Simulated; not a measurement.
**A run on AgCl that went wrong**

Someone meant to compute AgCl with PBE, plane waves and PAW and wrote this input.

```yaml
crystal:
  lattice:
    - [3.433973, 0.0, 0.0]
    - [0.0, 3.433973, 0.0]
    - [0.0, 0.0, 3.433973]
  atoms:
    - { symbol: Ag, position: [0.0, 0.0, 0.0] }
    - { symbol: Cl, position: [0.5, 0.5, 0.5] }
basis:
  ecutwfc: 420
kpoints:
  mp_grid: { grid: [10, 10, 10] }
hamiltonian:
  xc: pbe
scf:
  occupations: { method: gaussian, width: 0.02 }
  max_iter: 3
output:
  forces: true
  stress: true
  eigenvalues: true
```

From the log (HF is the Harris–Foulkes energy, dr2 the density residual in eV):

```text
Pseudopotential: Ag, paw, valence charge 19, recommended cutoff 420 eV (normal)
Pseudopotential: Cl, paw, valence charge 7, recommended cutoff 420 eV (normal)
Crystal: 2 atoms, lattice volume = 40.494 Å³
Basis set: ecut = 420 eV, 751 PW (Γ), exchange–correlation on 48×48×48 points (8 copies of the dense FFT grid, shifted against one another)
Bands: 17, of which v1, the nominal top of the filled ones, is band 13 counted from 1 (12 counted from 0)
Symmetry: 48 space group operations
Space group: Pm-3m (ITA 221), of the structure as read, at distance tolerance 3.4e-5 Å
k-points: 56 of 1000
Initial density: superposition of atomic densities, corrected by the library's trained network
SCF iter   1: HF=-8670.620371 eV  Δρ=1.59e-3  dr2=5.95e-4
SCF iter   2: HF=-8670.620266 eV  Δρ=9.10e-4  dr2=1.57e-4
SCF iter   3: HF=-8670.620251 eV  Δρ=4.37e-4  dr2=1.66e-5
Error: did not converge after 3 iterations: dr2 = 1.66e-5 (threshold 1.00e-7), under the density mixer `msr1`, which `scf.mixing.algorithm: auto` chose by the deck's other keys (type `scf.mixing.algorithm: msr1` to keep it); raise `scf.max_iter`, which need not help a stalled SCF …
```

Problem. Which fault does the input hold?
A. A charge on a gapped cell under fixed occupations
B. A cutoff meant in rydberg typed as eV
C. Too few SCF iterations allowed
D. A functional's name that the program doesn't know
E. Cartesian positions typed as fractional ones

Solution. C. The limit came before the density residual met its threshold. The cure is a higher or no limit.

The change to the input:

```diff
 scf:
-  max_iter: 3
```

With the mended input the run converges and gives a pressure of -0.13 GPa, a gap on the mesh of 0.57 eV.

This CsCl-type form isn't the usual stable structure of the compound.

Time and hardware: of two timed runs behind this (inputs of 2 atoms; 1 unconverged or failed), the shorter lasted 0.52 s of wall time and the longer 0.99 s, on 2 threads (processor not recorded). The program was a development build.
